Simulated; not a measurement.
CaNi2:

```
Ni Ca
1.0
     0.00000    3.56266    3.56266
     3.56266    0.00000    3.56266
     3.56266    3.56266    0.00000
Ni Ca
4 2
Direct
  0.12500 0.12500 0.62500
  0.12500 0.62500 0.12500
  0.62500 0.12500 0.12500
  0.12500 0.12500 0.12500
  0.75000 0.75000 0.75000
  0.50000 0.50000 0.50000
```

The cell is a database's computed one.

Base run:

| Item | Value |
| --- | --- |
| Program | unnamed code |
| Functional | PBE |
| Potentials or basis | built-in PAW |
| Cutoff | 420 eV (not typed: the program's choice for these potentials) |
| k mesh | 6 × 6 × 6 |
| Occupations | fermi-dirac, width 0.05 eV |
| Spin | collinear spin, ferromagnetic start |
| Starting moments | [2.0, 2.0, 2.0, 2.0, 0.0, 0.0] μB |
| Fixed moment | 8 μB |

Its results: pressure 14.5 GPa; site moments Ni +1.41; Ca +0.35 μB.

**Question.** After a change of settings the same cell gave: pressure 6.7 GPa; site moments Ni +0.80; Ca +0.11 μB. Which change was it?
A. fixed moment from 8 μB to 4 μB; moments at the start from [2.0, 2.0, 2.0, 2.0, 0.0, 0.0] to [1.0, 1.0, 1.0, 1.0, 0.0, 0.0]
B. fixed moment from 8 μB to 5 μB; moments at the start from [2.0, 2.0, 2.0, 2.0, 0.0, 0.0] to [1.25, 1.25, 1.25, 1.25, 0.0, 0.0]
C. fixed moment from 8 μB to 3 μB; moments at the start from [2.0, 2.0, 2.0, 2.0, 0.0, 0.0] to [0.75, 0.75, 0.75, 0.75, 0.0, 0.0]
D. fixed moment from 8 μB to 2 μB; moments at the start from [2.0, 2.0, 2.0, 2.0, 0.0, 0.0] to [0.5, 0.5, 0.5, 0.5, 0.0, 0.0]

**Answer.** A.

Caveats: the total moment is fixed, so each spin has its own Fermi level; the thresholds are loose for stress.

Cost: 7 timed runs behind this (PBE single point; inputs of 6 atoms) took 5.5 to 7.5 s of wall time each (median 7.1 s), on 2 threads of Arm Neoverse V2. Launch command: `dft run input.yaml --threads 2 --pin off --max-ram 5632MiB --backend cpu --events-out ev --progress --plain --runs-dir out`. The hosts were shared, so the times are rough. The program was a development build.
